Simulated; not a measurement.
Runs of the program on CaF3. It takes space group I4/mmm (No. 139, tetragonal). Conventional cell: a = 3.799 Å, b = 3.799 Å, c = 6.445 Å, α = 90.00°, β = 90.00°, γ = 90.00°. Ca (site symmetry 4/mmm) has 12 F at 2.49 to 2.69 Å as nearest neighbours. F (site symmetry 4/mmm) is surrounded by 8 F at 2.49 Å and 4 Ca at 2.69 Å. Around F (site symmetry -4m2) lie 4 Ca at 2.49 Å and 8 F at 2.49 to 2.69 Å. The cell comes from a database or a generator and needn't be the stable form of this composition.

```tsv
task	level	cell	k mesh	mesh quality	gap on the mesh (eV)	pressure (GPa)	relaxed volume (Å³/atom)
relaxation of cell and atoms	PBEsol+D3(BJ)	relaxed	10 × 10 × 10	not flagged	none	0.0	(a)
phonons	PBEsol	as given	8 × 8 × 8	not flagged	none	-	-
single point	PBE0	as given	6 × 6 × 6	coarse	none	-	-
relaxation of cell and atoms	PBE0	relaxed	6 × 6 × 6	coarse	none	-	11.41
density of states	PBEsol	as given	8 × 8 × 8	not flagged	none	-3.6	-
```

Alike in all rows: potentials or basis built-in PAW; no spin polarisation; cutoff (eV) 420; smearing fermi-dirac 0.05 eV.

Problem. Fill in the values left out.

Solution. (a) 10.89.

Caveats: some runs use coarse meshes; an odd number of electrons without spin polarisation forces a metal; a magnetic or distorted state may lie lower; the PAW data sets come from PBE, with cores solved anew for the run's functional, which leaves a small shift of forces and pressure; the plane-wave basis is chosen anew once the cell has moved, so the energies of steps on either side of that aren't comparable (some runs); pairwise dispersion overbinds metals, which lowers pressure and volume (some runs); some modes are imaginary (some runs); the density of states is complete only up to the lowest level of the last band computed (some runs).

A k mesh can miss the band edges.

A gap of «none» marks a metal or a gap under the smearing width.

Not every run made on this cell is shown here.

Time and hardware: 5 timed runs behind this took 5 to 54 s of wall time each (median 43 s), on 2 threads of various AMD EPYC and Arm Neoverse processors, plus one NVIDIA H100 GPU for 2 of the runs. Among them: PBE0 single point (4 atoms), 15 s on one NVIDIA H100 GPU, with 2 threads; PBEsol phonon run, 43 s on 2 threads; PBEsol+D3(BJ) cell relaxation (4 atoms), 46 s on 2 threads; PBE0 cell relaxation (4 atoms), 54 s on one NVIDIA H100 GPU, with 2 threads. The times give a sense of scale, and aren't a controlled comparison. The hosts were shared, so the times are rough. The program was a development build.
